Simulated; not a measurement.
## Charge transition levels of the P on the S site in ZnS, term by term

Theory: DFT PBE, scalar-relativistic, plane waves, PAW. (420 eV cutoff, 2×2×2 k-mesh, Gaussian smearing of 0.01 eV, collinear spin in charge 0 alone)

Host crystal, relaxed:

```
CELL_PARAMETERS angstrom
0.00000 2.72115 2.72115
2.72115 0.00000 2.72115
2.72115 2.72115 0.00000
ATOMIC_POSITIONS crystal
Zn 0.00000 0.00000 0.00000
S 0.25000 0.25000 0.25000
```

The P on the S site was set at (0.250, 0.250, 0.250) of the host cell, in a supercell of 16 sites (322 Å³), relaxed at fixed cell in each charge q. The host's Kohn–Sham gap is 2.02 eV and its static dielectric constant 9.4 (mean). For each charge: the supercell's free energy over the neutral one with q electrons exchanged at the valence band top, F(q) − F(0) + qE_v; the image-charge term; and the term that aligns the potential far from the defect with the host's.

| q | F(q) − F(0) + qE_v (eV) | image charge (eV) | alignment (eV) |
| --- | --- | --- | --- |
| +1 | -0.090 | 0.324 | -0.223 |
| 0 | 0.000 | 0.000 | 0.000 |
| -1 | 0.525 | 0.324 | -0.013 |

Q: Add the terms and find the levels between neighbouring charges, ε(q/q′) = [A(q′) − A(q)]/(q − q′), with and without the two corrections.

A: A(q): 0.010 eV for +1, 0.000 eV for 0, 0.836 eV for -1.
```tsv
level	corrected (eV over E_v)	uncorrected (eV)
(+1/0)	-0.01	0.09
(0/-1)	0.84	0.53
```

As a check, a point charge in a simple cubic cell of this volume has q²αe²/(2εL) = 0.318 q² eV (e² = 14.40 eV Å, α = 2.837, L = 6.86 Å); the shape of the real cell can change it somewhat. The term grows as q², so it pushes donor levels down and acceptor levels up. The program doubts the alignment for q = +1, -1, so levels beside it are uncertain by about that term.

Q: Which of these charges is lowest with the Fermi level at the valence band top, at mid-gap and at the conduction band bottom?

A: The line A(q) + qE_F that lies lowest gives the charge: 0 at E_F = 0.00 eV, -1 at E_F = 1.01 eV, -1 at E_F = 2.02 eV. (+1/0) falls outside this Kohn–Sham gap, so the change of charge isn't reached within it; the real gap is usually wider and may hold a localised level, while a level that comes from a carrier in the host's bands only marks the band edge and moves with it. In charge +1, 0 the cell has partly filled levels, from a carrier spread over the host's bands, a defect level that the small cell broadens into a band, or a degenerate defect level that the symmetric start can't split, so the levels beside it are doubtful. In charge +1 the extra carrier may sit in the host's bands, sampled away from their edge; a term of -0.01 eV would put the level beside it at that edge (it also undoes corrections that don't apply to a spread carrier) and isn't included above. Charges beyond those computed could lie lower near the band edges.

Q: The neutral defect forms at 2.16 eV with atoms taken from and returned to the elements. What are the formation energies at those three Fermi levels, and what share of sites would hold the defect at 1200 K with E_F at mid-gap, if the host still stood at that temperature?

A: E_f = E_f(0) + A(q) + qE_F = 2.16, 1.99, 0.98 eV. In the dilute limit the share is exp(−E_f/k_BT) = exp(−1.991/0.1034) = 4.4×10⁻⁹, leaving out degeneracy and vibrational entropy. Both elements stand at their elemental potentials, a limit that the host or competing compounds often put out of reach. The small cell and the narrow Kohn–Sham gap leave errors of tenths of an eV or more, which change the share by orders of magnitude.

Time and hardware: 7 of the runs behind this (inputs of 2 to 32 atoms) needed 2.5 to 25 s of wall time each (median 15 s), on 1 to 10 threads of various Arm Neoverse and Intel Xeon processors (where recorded). Of these: PBE single point, 2.5 s on 4 threads; PBE relaxation (3 runs), 15 to 23 s each on 4 threads. Launch command of the longest: `dft run input.yaml --threads 10 --pin off --max-ram 40960MiB --backend cpu --events-out ev --progress --plain --runs-dir out`. The times give a sense of scale, and aren't a controlled comparison. Some machines were shared, so the times are rough. The program was a development build.
